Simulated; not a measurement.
Crystal: Ni3Ge.

```
CELL_PARAMETERS angstrom
3.53033 0.00000 0.00000
0.00000 3.53033 0.00000
0.00000 0.00000 3.53033
ATOMIC_POSITIONS crystal
Ge 0.00000 0.00000 0.00000
Ni 0.50000 0.50000 0.00000
Ni 0.00000 0.50000 0.50000
Ni 0.50000 0.00000 0.50000
```

The cell comes from a database or a generator and needn't be the stable form of this composition.

A run of the program on this cell left the log below. Logs are shortened: lines on timing, memory, paths and dates and some standing lists are left out, and cuts for length are marked.

```text
Warning: output.stress: scf.convergence.dr2_threshold = 1e-7 eV (the SCF's general default) is looser than the 4e-10 eV advised for a printed stress (1e-10 eV for each atom of the cell: 4). What an SCF threshold leaves in a stress goes as its square root, and in the free energy as the threshold itself, and one threshold admits the most on a small cell: of the crystals measured, under no hybrid functional and no lock of the moments, on runs that ended without the residual-converged pass, on stresses that held no estimate of that error, the worst erred by over 100 MPa in a component at 1e-7 eV an atom and by under 5 at 1e-10. Set scf.convergence.dr2_threshold to 4e-10 eV or tighter. The threshold is an SCF's pass mark: one that does not reach it within its budget of iterations ends unconverged, or closes short of it on a stop that the run arms, and scf.convergence.dr2_threshold's page says what that costs each kind of run
Warning: RAYON_NUM_THREADS=2 ignored (pool sized by the plan → 2); use --threads N
Engine: dft, aarch64-unknown-linux-gnu
Pseudopotentials: kind: paw
Pseudopotential: Ge, paw, valence charge 14, recommended cutoff 420 eV (normal), Ge.paw
Pseudopotential: Ni, paw, valence charge 18, recommended cutoff 420 eV (normal), Ni.paw
Functional definition: PBE
  parameter kappa = 0.804
  parameter beta = 0.06672455060314922
  exchange = pbe_x(kappa = kappa, mu = beta*pi^2/3)
  correlation = pbe_c(beta = beta)
Crystal: 4 atoms, lattice volume = 43.999 Å³
Basis set: ecut = 420 eV, 847 PW (Γ), exchange–correlation on 48×48×48 points (8 copies of the dense FFT grid, shifted against one another)
Bands: 43, of which v1, the nominal top of the filled ones, is band 34 counted from 1 (33 counted from 0)
Symmetry: 48 space group operations
Space group: Pm-3m (ITA 221), of the structure as read, at distance tolerance 3.5e-5 Å
Magnetic group: BNS 221.92 (UNI 1594), of the structure as read, at distance tolerance 3.5e-5 Å
k-points: 20 of 216
Non-local potential: Ge, projectors of the file, l = 0: 2, l = 1: 2, l = 2: 3, l = 3: 1
[... 40 lines left out ...]
  E_hartree    = 5152.678212
  E_xc         = -333.398176
  E_vxc        = -397.474365  (∫ρ·V_xc dr)
  E_paw        = -6911.450426  (= ΣΔE_a)
  E_vpaw       = -1892.080609  (= ΣTr[D̂ρ^β])
  E_aug_tail   = 0.001601  (compensation charges beyond the density's cutoff)
  E_ewald      = -10864.295333
  E_smearing   = -0.034546  (= −TS)
  E_closure    = -0.000000  (closes the sum)
  Σ components = -21814.049312   (vs F -21814.049312, Δ=0.00e0)
--- Forces (eV/Å), atoms counted from 1 ---
  atom   1  Ge    -0.00000000     0.00000000    -0.00000000
  atom   2  Ni     0.00000000    -0.00000000     0.00000000
  atom   3  Ni     0.00000000     0.00000000     0.00000000
  atom   4  Ni     0.00000000    -0.00000000     0.00000000
  max |Σ_I F_I| component: 2.04e-28 eV/Å
--- Stress (GPa, compression-positive) ---
       16.998908      -0.000000       0.000000
       -0.000000      16.998908       0.000000
        0.000000       0.000000      16.998908
  P = ⅓ Tr σ = 16.9989 GPa (169.989 kbar)
--- Band table (eV; the first three rows and the last of 40) ---
  k-point 0 ↑: bands = ["-85.2727", "-85.2407", "-85.2407", "-45.7133", "-45.7133", "-45.7133", "-45.6385", "-45.6385", "-45.6385", "-45.5660", "-45.5660", "-45.5660", "-5.5428", "-5.5428", "-5.5288", "-5.5288", "-5.5288", "6.1491", "13.3792", "14.3865", "14.3865", "14.6196", "14.6196", "14.6196", "16.6176", "16.6176", "16.6176", "17.4285", "17.4285", "17.6400", "17.7205", "17.7205", "17.7205", "17.8269", "17.8269", "17.8269", "22.4497", "25.2435", "25.2435", "29.1654", "29.1654", "29.1654", "32.1077"]
  k-point 1 ↑: bands = ["-85.2708", "-85.2426", "-85.2407", "-45.7080", "-45.7080", "-45.7047", "-45.6400", "-45.6400", "-45.6389", "-45.5755", "-45.5699", "-45.5699", "-5.5416", "-5.5359", "-5.5289", "-5.5289", "-5.5285", "6.4640", "13.3500", "14.0200", "14.5865", "14.6219", "14.6219", "14.6839", "16.2019", "16.2019", "16.5427", "16.7039", "17.2641", "17.2641", "17.4118", "17.4225", "17.5223", "17.8272", "19.0000", "19.0000", "23.0840", "25.2489", "26.5266", "28.2515", "28.2515", "28.3706", "30.9495"]
  k-point 2 ↑: bands = ["-85.2659", "-85.2474", "-85.2407", "-45.6951", "-45.6951", "-45.6818", "-45.6448", "-45.6448", "-45.6397", "-45.6002", "-45.5779", "-45.5779", "-5.5391", "-5.5289", "-5.5289", "-5.5278", "-5.5219", "7.3268", "11.9358", "14.1437", "14.5779", "14.5779", "14.8309", "15.0846", "15.8667", "15.8667", "16.1740", "16.3744", "16.8759", "16.8759", "17.0487", "17.1392", "17.4624", "17.8278", "20.7244", "20.7244", "23.3247", "25.2667", "25.9061", "25.9061", "26.5339", "29.3143", "30.8860"]
  k-point 19 ↓: bands = ["-84.1545", "-84.1545", "-84.1545", "-44.6704", "-44.6704", "-44.6704", "-44.6302", "-44.5435", "-44.5435", "-44.5435", "-44.4425", "-44.4425", "-5.5014", "-5.5014", "-5.5014", "-5.4627", "-5.4627", "10.0105", "14.7462", "14.7462", "14.7462", "15.0749", "15.0749", "15.0749", "16.7750", "16.7750", "16.7750", "17.4180", "17.4180", "17.4180", "17.6948", "17.6948", "18.0506", "18.8038", "18.8038", "18.8038", "19.6517", "23.1076", "23.1076", "23.1076", "36.3060", "36.3060", "36.3060"]
```

**Question.** Write the input and the command behind it.

**Answer.** Single point with PBE, collinear spin, ferromagnetic start. The files as run (others can give the same):

input.yaml
```yaml
crystal:
  lattice:
    - [3.5303341067, 0.0, 0.0]
    - [0.0, 3.5303341067, 0.0]
    - [0.0, 0.0, 3.5303341067]
  atoms:
    - { symbol: Ge, position: [0.0, 0.0, 0.0] }
    - { symbol: Ni, position: [0.5, 0.5, 0.0], spin: 1.0 }
    - { symbol: Ni, position: [0.0, 0.5, 0.5], spin: 1.0 }
    - { symbol: Ni, position: [0.5, 0.0, 0.5], spin: 1.0 }
hamiltonian:
  xc: pbe
  pseudopotentials: { kind: paw }
magnetization:
  spin_polarized: true
  initial_magnetization: 3.0
  spin_locking: { lock_magnetization: hard }
kpoints:
  mp_grid: { grid: [6, 6, 6] }
scf:
  occupations: { method: fermi_dirac, width: 0.05 }
  lower_state_search: "off"
output:
  forces: true
  stress: true
  eigenvalues: true
  write_density: true
  write_potential: true
  elf: true
  volumetric_format: npy
```

Potentials or basis: built-in PAW.
Launch:
```sh
$ dft run input.yaml --threads 2 --pin off --max-ram 5632MiB --backend cpu --events-out ev --progress --plain --runs-dir out
```

Caveat: the total moment is fixed, so each spin has its own Fermi level; the thresholds are loose for stress.

The PBE single point behind this (4 atoms in its input) took 3.9 s (wall time) on 2 threads of Arm Neoverse V1, with a peak memory of 0.35 GiB. The host was shared, so the time is rough. The program was a development build.
